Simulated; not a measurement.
GaP: enthalpy against pressure

GaP, P6_3mc, a = 3.842 Å, c = 6.337 Å. This isn't the usual stable structure of the compound. The program: r2SCAN, PAW, 500 eV, Γ-centred 12×12×4 mesh on 4 atoms, Gaussian smearing 0.02 eV; no spin polarisation. Cell and atoms are relaxed at each pressure, and no other structure is tried; the real crystal is known to change phase within this range, so the rows at high pressure are metastable. y is the enthalpy over the state at zero pressure; there V0 = 20.248 Å³/atom. The pressures are the targets, met within 0.04 GPa.

| P (GPa) | y (eV/atom) |
| --- | --- |
| -1.0 | -0.1271 |
| 0.0 | 0.0000 |
| 1.0 | 0.1257 |
| 4.0 | 0.4949 |
| 12.0 | ? |
| 25.0 | 2.8445 |
| 50.0 | 5.3079 |
| 90.0 | 8.8124 |

Fit y = c1 P + c2 P² + c3 P³ to the other rows, say what c1 and c2 mean, and predict the missing value.

Least squares on the rows shown. y = 0.12372 P − 0.00043302 P² + 1.6258×10⁻⁶ P³. Since dH/dP = V, c1 is V0: 0.12372 eV/GPa × 160.2 = 19.820 Å³ against 20.248; c2 = −V0/(2B0) gives B0 = 143 GPa, where a Birch–Murnaghan fit to the volumes of the same runs (not shown) gives 88 GPa: a cubic over this range folds the higher terms into c2. Above P = −c2/(3 c3) = 89 GPa the cubic's slope, the volume, would rise with pressure, so the form fails there. At P = 12.0 the fit asked for gives 1.4251 eV/atom. The run gave 1.4317 eV/atom, so the fit is 0.0066 eV/atom too low, within twice the rms miss on the fitted rows (0.0035 eV/atom).

Where the gap has closed, the smearing of 0.02 eV or less is narrow for a metal on this mesh. The mesh isn't the same in all rows (12×12×4, 12×12×6).

Timing: 14 of the runs behind this (inputs of 4 atoms) needed 32 s to 2.5 min of wall time each (median 63 s), on one thread of Arm Neoverse V1 or Intel Xeon 6975P-C (Granite Rapids). For example: r2SCAN cell relaxation, 32 s. Launch command: `dft run input.yaml --threads 1 --pin off --max-ram 2560MiB --backend cpu --events-out ev --progress --plain --runs-dir out`. The hosts were shared with other jobs. The program was a development build.
